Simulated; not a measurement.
What does the program print for the nuclei with this input?

The cell is a computed structure from the Materials Project (it need not be an observed phase), atoms as given.

```yaml
crystal:
  lattice:
    - [8.77029, 0.0, 0.0]
    - [0.0, 8.249618, 0.0]
    - [0.0, 0.0, 10.636015]
  atoms:
    - { symbol: Rb, position: [0.989388, 0.75, 0.760781] }
    - { symbol: Rb, position: [0.243747, 0.25, 0.833232] }
    - { symbol: Rb, position: [0.256253, 0.75, 0.333232] }
    - { symbol: Rb, position: [0.510612, 0.25, 0.260781] }
    - { symbol: Rb, position: [0.489388, 0.75, 0.739219] }
    - { symbol: Rb, position: [0.743747, 0.25, 0.666768] }
    - { symbol: Rb, position: [0.756253, 0.75, 0.166768] }
    - { symbol: Rb, position: [0.010612, 0.25, 0.239219] }
    - { symbol: Mg, position: [0.240901, 0.25, 0.485963] }
    - { symbol: Mg, position: [0.259099, 0.75, 0.985963] }
    - { symbol: Mg, position: [0.740901, 0.25, 0.014037] }
    - { symbol: Mg, position: [0.759099, 0.75, 0.514037] }
    - { symbol: H, position: [0.049943, 0.25, 0.557892] }
    - { symbol: H, position: [0.093617, 0.75, 0.091972] }
    - { symbol: H, position: [0.24351, 0.583804, 0.864829] }
    - { symbol: H, position: [0.24351, 0.916196, 0.864829] }
    - { symbol: H, position: [0.25649, 0.083804, 0.364829] }
    - { symbol: H, position: [0.25649, 0.416196, 0.364829] }
    - { symbol: H, position: [0.406383, 0.25, 0.591972] }
    - { symbol: H, position: [0.450057, 0.75, 0.057892] }
    - { symbol: H, position: [0.549943, 0.25, 0.942108] }
    - { symbol: H, position: [0.593617, 0.75, 0.408028] }
    - { symbol: H, position: [0.74351, 0.583804, 0.635171] }
    - { symbol: H, position: [0.74351, 0.916196, 0.635171] }
    - { symbol: H, position: [0.75649, 0.083804, 0.135171] }
    - { symbol: H, position: [0.75649, 0.416196, 0.135171] }
    - { symbol: H, position: [0.906383, 0.25, 0.908028] }
    - { symbol: H, position: [0.950057, 0.75, 0.442108] }
kpoints:
  mp_grid: { grid: [3, 4, 3] }
scf:
  occupations: { method: fermi_dirac, width: 0.02 }
hamiltonian:
  xc: pbe
  pseudopotentials: { kind: paw }
output:
  forces: true
  stress: true
  populations: true
  efg:
    quadrupole_moments_barn: { Rb: 0.1335, Mg: 0.1994, H: 0.00285783 }
    contact_densities: true
  write_density: true
  write_potential: true
  elf: true
  volumetric_format: npy
```

```sh
dft run input.yaml --threads 1 --pin off --max-ram 2560MiB --backend cpu --events-out ev --progress --plain --runs-dir out
```

Of the output, the block on the nuclei alone is shown; the set-up, the SCF iterations, energies, forces and stress are cut. One atom of each set with nearly equal values is shown.

```
--- PAW observables at the nuclei: V_zz in 10²¹ V/m², potentials from the cell's mean, atoms counted from 1 ---
  atom   1  Rb V_zz =    -7.714861   η = 0.9038   by run symmetry: allowed   C_q = -24.9037 MHz
            electrostatic potential = -5299.366498 V   contact ρ = 361970.910676 e/Å³
  atom   2  Rb V_zz =    +3.952805   η = 0.8732   by run symmetry: allowed   C_q = +12.7597 MHz
            electrostatic potential = -5299.910813 V   contact ρ = 361971.548823 e/Å³
  atom   9  Mg V_zz =    +1.329467   η = 0.4056   by run symmetry: allowed   C_q = +6.4100 MHz
            electrostatic potential = -1096.778794 V   contact ρ = 7799.083869 e/Å³
  atom  13  H  V_zz =    +0.502922   η = 0.0903   by run symmetry: allowed   C_q = +0.0348 MHz
            electrostatic potential = -37.996563 V   contact ρ = 2.726595 e/Å³
  atom  14  H  V_zz =    +0.475156   η = 0.1687   by run symmetry: allowed   C_q = +0.0328 MHz
            electrostatic potential = -37.921565 V   contact ρ = 2.740240 e/Å³
  atom  15  H  V_zz =    +0.388633   η = 0.0281   by run symmetry: allowed   C_q = +0.0269 MHz
            electrostatic potential = -38.136474 V   contact ρ = 2.783487 e/Å³
```

Hardware: 1 thread of Arm Neoverse V1 (aarch64; 8 cores open to the job, memory cap 2.5 GiB, no GPU), a shared host with a load of 0.5 a core. Wall time 84 s, CPU time 84 s, peak memory 1.1 GiB.

Without spin–orbit coupling (the program notes it for Rb) the gradients can shift by some per cent, and by up to a factor of two, as the program warns.
